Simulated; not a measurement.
## How MgPd stores the work of compression

These are results of an electronic-structure code, DFT PBE, scalar-relativistic, plane waves, PAW, not measurements. Run with 420 eV cutoff, 14×14×14 k-mesh, Gaussian smearing of 0.10 eV, no spin polarisation.

Starting point, cell and atoms relaxed:

```
Mg Pd
1.0
     3.18614    0.00000    0.00000
     0.00000    3.18614    0.00000
     0.00000    0.00000    3.18614
Mg Pd
1 1
Direct
  0.00000 0.00000 0.00000
  0.50000 0.50000 0.50000
```

Cell and atoms were relaxed at each target pressure within the start's symmetry (Pm-3m), at zero temperature; other phases can be more stable under pressure. H = E + PV with P the target; E is the free energy at the smearing used, whose derivative the pressure is, per atom and counted from zero pressure.

```
P (GPa) V (Å³/atom) E − E0 (meV) H − H0 (meV)
      0       16.172           0.0           0.0
      1       16.009           0.5         100.4
      4       15.550           7.4         395.6
     12       14.608          53.0        1147.1
     25       13.544         173.1        2286.5
     50       12.228         472.6        4288.6
     90       10.946        1018.9        7167.8
```

Thermodynamics gives dH/dP = V along a relaxed path. Integrate V over P by the trapezoid rule and compare with the computed enthalpies.

With 1 eV/Å³ = 160.22 GPa, each step adds the mean volume times ΔP / 160.22:
```
P (GPa)  ∫V dP (meV) H − H0 (meV) difference (meV)
      1        100.4         100.4               0.1
      4        395.9         395.6               0.3
     12       1148.8        1147.1               1.7
     25       2290.9        2286.5               4.5
     50       4301.6        4288.6              13.0
     90       7194.5        7167.8              26.6
```

V(P) curves upward, so the trapezoid rule runs high; integrating a smooth curve through the same points puts that excess at about 25.9 meV at 90 GPa, against the 26.6 meV found.

At 90 GPa, how much of the enthalpy change is stored energy and how much is the PV term?

E rises by 1019 meV/atom and PV is 90 × 10.946 / 160.22 = 6149 meV/atom, so PV makes 86 % of ΔH. So between rival structures at high pressure a small difference in volume can outweigh the difference in energy: 1 % of this volume is worth 61.5 meV/atom at this pressure.

What bulk modulus do the lowest pressures give?

From the pressures that the runs reached, -1.03 GPa (16.350 Å³) and 0.93 GPa (16.009 Å³), B = −ΔP/Δln V = 1.96 / 0.0211 = 93 GPa, a mean over that range.

Run times: 8 of the runs behind this (inputs of 2 atoms) took 5.2 to 16 s of wall time each (median 8.6 s), on one thread of Arm Neoverse V1 (where recorded). For example: PBE cell relaxation, 16 s. Launch command of the longest: `dft run input.yaml --threads 1 --pin off --max-ram 2560MiB --backend cpu --events-out ev --progress --plain --runs-dir out`. Some hosts were shared with other jobs. The program was a development build.
